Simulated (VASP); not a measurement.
# EuZn2As2 (P-3m1) in VASP: single point with PBE

Aim: the single point of EuZn2As2 with PBE.

Everything below comes from runs of VASP 6.6.1. Logs are shortened: lines on timing, memory, paths and dates and some standing lists are left out, and cuts for length are marked.

**1. Starting point**

Symmetry: P-3m1, No. 164, trigonal system. Conventional cell: a = 4.207 Å, b = 4.207 Å, c = 7.088 Å, α = 90.00°, β = 90.00°, γ = 120.00°. Eu (site symmetry -3m) is surrounded by 6 As at 3.08 Å. Around Zn (site symmetry 3m) lie 4 As at 2.53 to 2.59 Å. As (site symmetry 3m) is surrounded by 4 Zn at 2.53 to 2.59 Å.

The cell is a database's computed one.

**2. Single point, PBE, collinear spin, typed start**

File INCAR:

```
PREC = Accurate
ENCUT = 520
EDIFF = 1E-6
ISMEAR = 0
SIGMA = 0.1
LREAL = False
LASPH = True
NELM = 150
ALGO = Fast
ISIF = 2
LWAVE = False
LCHARG = False
ISPIN = 2
MAGMOM = 7 0 0 0 0
LORBIT = 11
LMAXMIX = 6
GGA = PE
NBANDS = 38
```

File KPOINTS:

```
regular mesh
0
Gamma
  6 6 4
```

File POSCAR:

```
EuZn2As2
1.0
    4.2070070000      0.0000000000      0.0000000000
   -2.1035030000      3.6433750000      0.0000000000
    0.0000000000      0.0000000000      7.0875970000
Eu Zn As
1 2 2
Direct
    0.0000000000      0.0000000000      0.0000000000
    0.6666670000      0.3333330000      0.3675070000
    0.3333330000      0.6666670000      0.6324930000
    0.6666670000      0.3333330000      0.7330530000
    0.3333330000      0.6666670000      0.2669470000
```

Potentials or basis: VASP PAW PBE potentials, release 64 (Eu, Zn, As).

Launch:

```console
$ cat potpaw_PBE.64/Eu/POTCAR potpaw_PBE.64/Zn/POTCAR potpaw_PBE.64/As/POTCAR > POTCAR
$ mpirun -np 1 vasp_std > vasp.out
```

OUTCAR:

```text
PREC = Accurate
   ENCUT = 520
   EDIFF = 1E-6
   ISMEAR = 0
   LREAL = False
   LASPH = True
   NELM = 150
   ISIF = 2
   ISPIN = 2
   LORBIT = 11
   GGA = PE

 ion  position               nearest neighbor table
   1  0.000  0.000  0.000-   4 3.08   5 3.08   5 3.08   4 3.08   4 3.08   5 3.08
   2  0.667  0.333  0.368-   5 2.53   5 2.53   5 2.53   4 2.59
   3  0.333  0.667  0.632-   4 2.53   4 2.53   4 2.53   5 2.59
   4  0.667  0.333  0.733-   3 2.53   3 2.53   3 2.53   2 2.59   1 3.08   1 3.08   1 3.08
   5  0.333  0.667  0.267-   2 2.53   2 2.53   2 2.53   3 2.59   1 3.08   1 3.08   1 3.08

  LATTYP: Found a hexagonal cell.
 ALAT       =     4.2070070000
 C/A-ratio  =     1.6847124333

  Lattice vectors:

 A1 = (   4.2070070000,   0.0000000000,   0.0000000000)
 A2 = (  -2.1035030000,   3.6433750000,   0.0000000000)
 A3 = (   0.0000000000,   0.0000000000,   7.0875970000)

Analysis of symmetry for initial positions (statically):
=====================================================================
 Subroutine PRICEL returns:
 Original cell was already a primitive cell.

 Routine SETGRP: Setting up the symmetry group for a
 hexagonal supercell.

 Subroutine GETGRP returns: Found 12 space group operations
 (whereof 12 operations were pure point group operations)
 out of a pool of 24 trial point group operations.

The static configuration has the point symmetry D_3d.

Analysis of symmetry for dynamics (positions and initial velocities):
=====================================================================
 Subroutine PRICEL returns:
 Original cell was already a primitive cell.

 Routine SETGRP: Setting up the symmetry group for a
 hexagonal supercell.

 Subroutine GETGRP returns: Found 12 space group operations
 (whereof 12 operations were pure point group operations)
 out of a pool of 24 trial point group operations.

The dynamic configuration has the point symmetry D_3d.

Analysis of structural, dynamic, and magnetic symmetry:
=====================================================================
 Subroutine PRICEL returns:
 Original cell was already a primitive cell.

 Routine SETGRP: Setting up the symmetry group for a
 hexagonal supercell.

 Subroutine GETGRP returns: Found 12 space group operations
 (whereof 12 operations were pure point group operations)
 out of a pool of 24 trial point group operations.

The overall configuration has the point symmetry D_3d.

 Subroutine INISYM returns: Found 12 space group operations
 (whereof 12 operations are pure point group operations),
 and found     1 'primitive' translations

----------------------------------------------------------------------------------------

                                     Primitive cell

  volume of cell :     108.6366

  direct lattice vectors                    reciprocal lattice vectors
     4.207007000  0.000000000  0.000000000     0.237698677  0.137235360  0.000000000
    -2.103503000  3.643375000  0.000000000     0.000000000  0.274470786  0.000000000
     0.000000000  0.000000000  7.087597000     0.000000000  0.000000000  0.141091543

  length of vectors
     4.207007000  4.207006806  7.087597000     0.274470773  0.274470786  0.141091543

  position of ions in fractional coordinates (direct lattice)
     0.000000000  0.000000000  0.000000000
     0.666667000  0.333333000  0.367507000
     0.333333000  0.666667000  0.632493000
     0.666667000  0.333333000  0.733053000
     0.333333000  0.666667000  0.266947000

  ion indices of the primitive-cell ions
   primitive index   ion index
                 1           1
                 2           2
                 3           3
                 4           4
                 5           5

----------------------------------------------------------------------------------------

 KPOINTS: regular mesh

Automatic generation of k-mesh.
 Grid dimensions read from file:
 generate k-points for:    6    6    4

 Generating k-lattice:

  Cartesian coordinates                     Fractional coordinates (reciprocal lattice)
     0.039616446  0.022872560  0.000000000     0.166666667  0.000000000  0.000000000
     0.000000000  0.045745131  0.000000000     0.000000000  0.166666667  0.000000000
     0.000000000  0.000000000  0.035272886     0.000000000  0.000000000  0.250000000

  Length of vectors
     0.045745129  0.045745131  0.035272886

  Shift w.r.t. Gamma in fractional coordinates (k-lattice)
     0.000000000  0.000000000  0.000000000

 Subroutine IBZKPT returns following result:
 ===========================================

 Found     24 irreducible k-points:

 Following reciprocal coordinates:
            Coordinates               Weight
  0.000000  0.000000  0.000000      1.000000
  0.166667  0.000000  0.000000      6.000000
  0.333333 -0.000000  0.000000      6.000000
  0.500000  0.000000  0.000000      3.000000
  0.166667  0.166667  0.000000      6.000000
  0.333333  0.166667  0.000000     12.000000
[... 16 lines left out ...]
  0.333333  0.166667  0.500000     12.000000
  0.333333  0.333333  0.500000      2.000000
   k-points           NKPTS =     24   k-points in BZ     NKDIM =     24   number of bands    NBANDS=     38
   number of dos      NEDOS =    301   number of ions     NIONS =      5
   total plane-waves  NPLWV =  55296
   dimension x,y,z NGX =    32 NGY =   32 NGZ =   54
   dimension x,y,z NGXF=    64 NGYF=   64 NGZF=  108
   ions per type =               1   2   2
   NGX,Y,Z   is equivalent  to a cutoff of  12.65, 12.65, 12.67 a.u.
   NGXF,Y,Z  is equivalent  to a cutoff of  25.29, 25.29, 25.33 a.u.
 SYSTEM =  unknown system
   PREC   = accura    normal or accurate (medium, high low for compatibility)
   ISTART =      0    job   : 0-new  1-cont  2-samecut
   ICHARG =      2    charge: 1-file 2-atom 10-const
   ISPIN  =      2    spin polarized calculation?
   LNONCOLLINEAR =      F non collinear calculations
   LSORBIT =      F    spin-orbit coupling
   LASPH  =      T    aspherical Exc in radial PAW
   ENCUT  =  520.0 eV  38.22 Ry    6.18 a.u.   7.82  7.82 13.18*2*pi/ulx,y,z
   NELM   =    150;   NELMIN=  2; NELMDL= -5     # of ELM steps
   EDIFF  = 0.1E-05   stopping-criterion for ELM
   LREAL  =      F    real-space projection
   EDIFFG = 0.1E-04   stopping-criterion for IOM
   NSW    =      0    number of steps for IOM
   IBRION =     -1    ionic relax: 0-MD 1-quasi-New 2-CG
   NFREE  =      0    steps in history (QN), initial steepest desc. (CG)
   ISIF   =      2    stress and relaxation
   ISYM   =      2    0-nonsym 1-usesym 2-fastsym
   POTIM  = 0.5000    time-step for ionic-motion
   TEBEG  =    0.0;   TEEND  =   0.0 temperature during run
   PSTRESS=    0.0 pullay stress
   NELECT =      51.0000    total number of electrons
   NUPDOWN=      -1.0000    fix difference up-down
   EMIN   =  10.00;   EMAX   =-10.00  energy-range for DOS
   EFERMI =   0.00;   METHOD = LEGACY
   ISMEAR =     0;   SIGMA  =   0.10  broadening in eV -4-tet -1-fermi 0-gaus
   EFERMI_NEDOS =   21; number of points for ismear=-14 and -15
   IALGO  =     68    algorithm
   IMIX   =      4    mixing-type and parameters
     AMIX     =   0.40;   BMIX     =  1.00
     AMIX_MAG =   1.60;   BMIX_MAG =  1.00
  volume/ion in A,a.u.               =      21.73       146.62
  Fermi-wavevector in a.u.,A,eV,Ry     =   1.272349  2.404391 22.026083  1.618871
  Thomas-Fermi vector in A             =   2.405232
   LORBIT       =     11    0 simple, 1 ext, 2 COOP (PROOUT), +10 PAW based schemes
   GGA     = PE    functional components
   LHFCALC =     F    Hartree Fock is set to
   AEXX    =    0.0000 exact exchange contribution
   IVDW    =     0    specifies the selected vdW correction
   LEPSILON=     F    determine dielectric tensor
   LRPA    =     F    only Hartree local field effects (RPA)
 spin polarized calculation
 RMM-DIIS sequential band-by-band and
 Gauss-broadening in eV      SIGMA  =   0.10
  energy-cutoff  :      520.00
  volume of cell :      108.64
 maximum number of plane-waves:      2961
 NGX is ok and might be reduce to    32
   NGX = 15   NGY = 15   NGZ = 27

 number of electron      51.0000018 magnetization       6.9446826

 Free energy of the ion-electron system (eV)
  ---------------------------------------------------
  ext. energy  EPLUGINS =         0.00000000
  ---------------------------------------------------
  free energy    TOTEN  =       -26.40190382 eV

  energy without entropy =      -26.39301289  energy(sigma->0) =      -26.39745836

 E-fermi :   3.9146     XC(G=0): -10.1547

 val. band max:        3.9031568990   @ k =   0.5000   0.0000   0.2500
 cond. band min:       3.9167387695   @ k =   0.0000   0.1667   0.2500
 fundamental gap:      0.0135818705
 Fermi energy:         3.9146391335

 spin component 1

 k-point     1 :       0.0000    0.0000    0.0000
  band No.  band energies     occupation
      1     -37.5169      1.00000
      2     -16.4188      1.00000
      3     -16.2471      1.00000
      4     -16.2471      1.00000
      5      -8.5712      1.00000
      6      -7.3570      1.00000
[... 29 lines left out ...]
     36       6.4267      0.00000
     37       7.9029      0.00000

 k-point     2 :       0.1667    0.0000    0.0000
  band No.  band energies     occupation
      1     -37.5147      1.00000
      2     -16.4036      1.00000
      3     -16.3025      1.00000
      4     -16.2588      1.00000
      5      -8.3504      1.00000
      6      -7.3103      1.00000
[... 29 lines left out ...]
     36       7.2368      0.00000
     37       8.0813      0.00000
[... 838 lines left out ...]
     36       8.1372      0.00000
     37       8.9725      0.00000

 k-point    24 :       0.3333    0.3333    0.5000
  band No.  band energies     occupation
      1     -37.5071      1.00000
      2     -16.3947      1.00000
      3     -16.3947      1.00000
      4     -16.3504      1.00000
      5      -7.2614      1.00000
      6      -7.2614      1.00000
[... 29 lines left out ...]
     36       8.8745      0.00000
     37       8.9095      0.00000
 Fermi energy:         3.9146391335

 spin component 2

 k-point     1 :       0.0000    0.0000    0.0000
  band No.  band energies     occupation
      1     -34.4421      1.00000
      2     -14.2530      1.00000
      3     -14.0070      1.00000
      4     -14.0070      1.00000
      5      -8.5598      1.00000
      6      -7.2961      1.00000
[... 29 lines left out ...]
     36       8.6189      0.00000
     37       8.8547      0.00000

 k-point     2 :       0.1667    0.0000    0.0000
  band No.  band energies     occupation
      1     -34.4391      1.00000
      2     -14.2272      1.00000
      3     -14.0870      1.00000
      4     -14.0226      1.00000
      5      -8.3313      1.00000
      6      -7.2657      1.00000
[... 29 lines left out ...]
     36       8.6347      0.00000
     37       8.7663      0.00000
[... 838 lines left out ...]
     36       9.1918      0.00000
     37       9.6048      0.00000

 k-point    24 :       0.3333    0.3333    0.5000
  band No.  band energies     occupation
      1     -34.4286      1.00000
      2     -14.2139      1.00000
      3     -14.2138      1.00000
      4     -14.1356      1.00000
      5      -7.2563      1.00000
      6      -7.2563      1.00000
[... 29 lines left out ...]
     36       9.5289      0.00000
     37       9.5297      0.00000
 [bands above 37 left out]

------------------------ aborting loop because EDIFF is reached ----------------------------------------

  FORCE on cell =-STRESS in cart. coord.  units (eV):
  Direction    XX          YY          ZZ          XY          YZ          ZX
  --------------------------------------------------------------------------------------
  -------------------------------------------------------------------------------------
  Total        1.0571358      1.0571359      0.2290929      0.0000001      0.0000000      0.0000000
  in kB       15.5906871     15.5906876      3.3786729      0.0000021      0.0000000      0.0000000
  external PRESSURE =      11.5200158 kB  Pullay stress =       0.0000000 kB

 VOLUME and BASIS-vectors are now :
 -----------------------------------------------------------------------------
  energy-cutoff  :      520.00
  volume of cell :      108.64
      direct lattice vectors                 reciprocal lattice vectors
     4.207007000  0.000000000  0.000000000     0.237698677  0.137235360  0.000000000
    -2.103503000  3.643375000  0.000000000     0.000000000  0.274470786  0.000000000
     0.000000000  0.000000000  7.087597000     0.000000000  0.000000000  0.141091543

 POSITION                                       TOTAL-FORCE (eV/Angst)
 -----------------------------------------------------------------------------------
      0.00000      0.00000      0.00000        -0.000000      0.000000      0.000000
      2.10351      1.21446      2.60474         0.000000     -0.000000     -0.066205
     -0.00000      2.42892      4.48286        -0.000000      0.000000      0.066205
      2.10351      1.21446      5.19558         0.000000     -0.000000      0.211109
     -0.00000      2.42892      1.89201        -0.000000      0.000000     -0.211109
 -----------------------------------------------------------------------------------
    total drift:                               -0.000000      0.000000      0.000000

  FREE ENERGIE OF THE ION-ELECTRON SYSTEM (eV)
  ---------------------------------------------------
  free  energy   TOTEN  =       -26.4019038224 eV

  energy  without entropy=      -26.3930128925  energy(sigma->0) =      -26.39745836

 total charge

# of ion       s       p       d       f       tot
--------------------------------------------------
    1        2.033   5.748   0.346   6.646  14.774
    2        0.552   0.438   9.758   0.000  10.748
    3        0.552   0.438   9.758   0.000  10.748
    4        1.204   1.603   0.026   0.000   2.833
    5        1.204   1.603   0.026   0.000   2.833
--------------------------------------------------
tot          5.546   9.830  19.914   6.646  41.936

 magnetization (x)

# of ion       s       p       d       f       tot
--------------------------------------------------
    1       -0.012  -0.111   0.086   6.612   6.574
    2       -0.000  -0.002   0.001   0.000  -0.001
    3       -0.000  -0.002   0.001   0.000  -0.001
    4       -0.004  -0.027   0.004   0.000  -0.027
    5       -0.004  -0.027   0.004   0.000  -0.027
--------------------------------------------------
tot         -0.020  -0.168   0.094   6.612   6.519
```

Wall time 9.8 min (1 thread of Intel Xeon Platinum 8488C (Sapphire Rapids), shared host); peak memory 0.4 GiB.

What came out:

```yaml
Free_energy: -26.4019 eV
Pressure: 1.2 GPa
Largest_force: 0.211 eV/Å
Band_gap_on_the_k_mesh: none (metal or under the smearing width)
Net_moment: 6.94 μB per cell
Site_moments: Eu +6.57; Zn -0.00; As -0.03 μB
Valence_electrons_inside_the_program's_atomic_spheres: Eu 14.77; Zn 10.75; As 2.83
```

Forces in eV/Å, atoms in the order of the input:
```
Eu   0.000  0.000  0.000
Zn   0.000  0.000 -0.066
Zn   0.000  0.000  0.066
As   0.000  0.000  0.211
As   0.000  0.000 -0.211
```

Stress tensor (GPa, compression positive):
```
1.56 0.00 0.00
0.00 1.56 0.00
0.00 0.00 0.34
```

Caveat: spin-orbit coupling is left out, which moves the levels of the heavy elements; a cell with one magnetic atom can't hold antiferromagnetic order, which such compounds often take; without U or exact exchange the f levels are misplaced, which can shift volumes. The state reached can hang on the start; a lower one may exist.
